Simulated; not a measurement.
**HgF2: a sublattice moved along a line**

Computed with DFT LDA, scalar-relativistic, plane waves, PAW. Cutoff 420 eV, Γ-centred 8×8×8 k-points, Gaussian smearing of 0.05 eV. Spin–orbit coupling is left out, which matters for the heavy elements here. No spin polarisation. Energies are free energies at this smearing, counted from the undisturbed cell; pressure is positive in compression.

The undisturbed cell (as given, not relaxed at this level; it stands at -5.0 GPa, and it needn't be the usual structure):

```xyz
3
Lattice="0.0000 2.7700 2.7700 2.7700 0.0000 2.7700 2.7700 2.7700 0.0000" Properties=species:S:1:pos:R:3 pbc="T T T"
Hg    0.0000    0.0000    0.0000
F     1.3850    1.3850    1.3850
F     4.1550    4.1550    4.1550
```

Every Hg atom is moved by x along the Cartesian unit vector (0.577, -0.577, -0.577); the cell and all other atoms stay fixed.

```csv
x (Å),ΔE (meV/cell),force along x on the moved atoms (eV/Å),pressure (GPa),gap on the mesh (eV)
-0.5000,829.2,5.09,10.0,0.53
-0.2500,133.6,1.24,-1.9,0.61
0.0000,0.0,0.00,-5.0,0.70
0.0625,?,-0.23,?,0.70
0.1250,29.5,-0.49,-4.3,0.69
0.1875,70.0,-0.82,-3.3,0.65
0.3125,228.2,-1.81,0.0,0.58
0.3750,364.7,-2.59,2.5,0.57
0.4375,558.2,-3.65,?,?
```

By symmetry 0.5000 repeats -0.5000, -0.3750 repeats 0.3750, 0.2500 repeats -0.2500, -0.1250 repeats 0.1250 in energy, with the opposite slope along the path.

**Question.** Give the withheld values.

**Answer.** ΔE (meV/cell) at x (Å) = 0.0625: 7.1; pressure (GPa) at x (Å) = 0.0625: -4.8; pressure (GPa) at x (Å) = 0.4375: 5.8; gap on the mesh (eV) at x (Å) = 0.4375: 0.56.

Cost: 9 of the runs behind this (LDA single point; inputs of 3 atoms) took 2 to 9 s of wall time each (median 6.1 s), on one thread of Arm Neoverse V1. Launch command: `dft run input.yaml --threads 1 --pin off --max-ram 2560MiB --backend cpu --events-out ev --progress --plain --runs-dir out`. The hosts were shared with other jobs. The program was a development build.
